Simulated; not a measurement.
ZrSeS:

```
Zr Se S
1.0
     3.75002    0.00000    0.00000
    -1.87501    3.24762    0.00000
     0.00000    0.00000    6.23482
Zr Se S
1 1 1
Direct
  0.00000 0.00000 0.01251
  0.66667 0.33333 0.75338
  0.33333 0.66667 0.23411
```

The cell comes from a database or a generator and needn't be the stable form of this composition.

Base run:

- Program: an electronic-structure code
- Functional: PBEsol
- Potentials or basis: built-in PAW
- Cutoff: 420 eV
- Density cutoff: 1680 eV
- k mesh: 8 × 8 × 5
- Occupations: fermi-dirac, width 0.05 eV
- Spin: spin-orbit coupling, no magnetisation

Its results: band gap on the k mesh 0.53 eV, indirect (least direct gap 1.10 eV); pressure -2.4 GPa; largest force 0.177 eV/Å.

Question: After a change of settings the same cell gave: band gap on the k mesh 0.65 eV, indirect (least direct gap 1.22 eV); pressure -2.4 GPa; largest force 0.178 eV/Å. Which change was it?
A. spin from spin-orbit coupling, no magnetisation to no spin polarisation; potential files from those of the base run to others of the same set
B. functional from PBEsol to LDA; spin from spin-orbit coupling, no magnetisation to no spin polarisation; potential files from those of the base run to others of the same set
C. functional from PBEsol to r2SCAN; cutoff from 420 eV to 500 eV; density cutoff from 1680 eV to 2000 eV; spin from spin-orbit coupling, no magnetisation to no spin polarisation; potential files from those of the base run to others of the same set

Answer: A.

Spin-orbit coupling splits the band edges, which narrows the gap.

Caveats: this functional lacks dispersion, which binds the layers, so the pressure and a relaxed spacing across them are unreliable; the PAW data sets come from PBE, with cores solved anew for the run's functional, which leaves a small shift of forces and pressure.

Not every run made on this cell is shown here.

Wall times with 3 atoms in the input: PBEsol band structure, 12 s on 2 threads; LDA band structure, 15 s on one thread; r2SCAN band structure, 19 s on 2 threads; PBEsol band structure with spin-orbit coupling, 54 s on 2 threads. They ran on various AMD EPYC, Arm Neoverse and Intel Xeon processors. Launch command of the longest: `dft run input.yaml --threads 2 --pin off --max-ram 5632MiB --backend cpu --events-out ev --progress --plain --runs-dir out`. Each time covers all that its run computed. The hosts were shared, so the times are rough. The program was a development build.
